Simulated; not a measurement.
# MgSe: the cell at several levels of theory

An exercise on one series of results from a longer session: the logs are not shown, and one member is left open.

Program: an electronic-structure code. PAW datasets, plane waves, zero pressure. (Simulation; spin polarisation is off.)

## The system as given

Space group P6_3mc (No. 186), hexagonal; a = 4.221 Å, c = 6.817 Å in the conventional setting, 26.30 Å³ an atom. Around Mg lie 4 Se at 2.57–2.58 Å; around Se lie 4 Mg at 2.57–2.58 Å.

Structure file:

```cif
data_structure
_symmetry_space_group_name_H-M 'P6_3mc'
_symmetry_Int_Tables_number 186
_cell_length_a 4.2215
_cell_length_b 4.2215
_cell_length_c 6.8167
_cell_angle_alpha 90.000
_cell_angle_beta 90.000
_cell_angle_gamma 120.000
_cell_volume 105.20
loop_
_atom_site_label
_atom_site_type_symbol
_atom_site_symmetry_multiplicity
_atom_site_Wyckoff_symbol
_atom_site_fract_x
_atom_site_fract_y
_atom_site_fract_z
_atom_site_occupancy
Mg1 Mg 2 b 0.66667 0.33333 0.49831 1
Se1 Se 2 b 0.66667 0.33333 0.87669 1
```

The first run:

input.yaml

```yaml
crystal:
  lattice:
    - [4.2214672133, 0.0, 0.0]
    - [-2.1107336067, 3.655897848, 0.0]
    - [0.0, 0.0, 6.81671783]
  atoms:
    - { symbol: Mg, position: [0.66666667, 0.33333333, 0.49831224] }
    - { symbol: Mg, position: [0.33333333, 0.66666667, 0.99831224] }
    - { symbol: Se, position: [0.66666667, 0.33333333, 0.87668776] }
    - { symbol: Se, position: [0.33333333, 0.66666667, 0.37668776] }
kpoints:
  mp_grid: { grid: [6, 6, 4] }
hamiltonian:
  xc: pbe
scf:
  occupations: { method: fermi_dirac, width: 0.02 }
relax:
  f_tol: 0.005
  cell: {}
output:
  write_density: true
  write_potential: true
  elf: true
  volumetric_format: npy
```

Command:

```sh
$ dft run input.yaml --threads 2 --pin off --max-ram 2211MiB --backend cpu --events-out ev --progress --plain --runs-dir out
```

Among the steps run: PBE: cell and atoms; Relaxing with r2SCAN; PBEsol: cell and atoms; LDA: cell and atoms.

One of the session's tables, all rows but one given; the rest of the session is left out.

| level | a (Å) | c (Å) | volume (Å³/atom) |
| --- | --- | --- | --- |
| PBE | 4.256 | 6.865 | 26.918 |
| r2SCAN | 4.223 | 6.813 | 26.300 |
| PBEsol | ? | ? | ? |
| LDA | 4.172 | 6.715 | 25.306 |

Q: Estimate the row for PBEsol from the others.

**Answer.** a (Å): 4.220; c (Å): 6.785; volume (Å³/atom): 26.157. In the column «a (Å)» it lies between LDA (4.172) and r2SCAN (4.223).

The first relaxation changed the volume by +2.3 % from the start. The volume runs from LDA (least) to PBE (most), a spread of 6.4 %, or 2.1 % in length if all axes shared it alike.

Wall-clock times with 4 atoms in the input: PBE relaxation, 17 s; LDA relaxation, 17 s; PBEsol relaxation, 20 s; r2SCAN relaxation, 44 s. They ran on 2 threads of Arm Neoverse N1. The times give a sense of scale, and aren't a controlled comparison. The hosts were shared, and the program was a development build.
